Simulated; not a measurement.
A crystal relaxed with r2SCAN has space group R-3m:H (No. 166) and a = 4.355 Å, c = 43.170 Å.

| atom | site | x | y | z |
| --- | --- | --- | --- | --- |
| Sn | 3a | 0.0000 | 0.0000 | 0.0000 |
| Sb | 6c | 0.6667 | 0.3333 | 0.7566 |
| Xx | 6c | 0.3333 | 0.6667 | 0.7948 |
| Xx | 6c | 0.3333 | 0.6667 | 0.9562 |

The r2SCAN gap is direct at T: 0.59 eV. With HSE06 the gap is 0.70 eV and direct, at T. Meshes: r2SCAN 8×8×8, HSE06 4×4×4.

Problem. Which element is Xx?
A. Te
B. O
C. Se
D. S

Solution. A. Xx is Te: a 7-atom cell of SnSb₂Te₄ started from a crystallographic database. Sn has 6 Te at 3.15 Å; Sb has 6 Te at 3.01–3.21 Å; Te has 3 Sb at 3.01 Å; Te has 3 Sn at 3.15 Å and 3 Sb at 3.21 Å.

The values are computed, spin-unpolarised, and not measurements.

No spin-orbit coupling is included; it can move band edges with weight on the heavy atoms by tenths of an eV.

Timing: 7 timed runs behind this (inputs of 7 atoms) needed 8.1 s to 3.9 min of wall time each (median 29 s), on 4 threads of Intel Xeon 6975P-C (Granite Rapids). The hosts were shared, so the times are rough. The program was a development build.
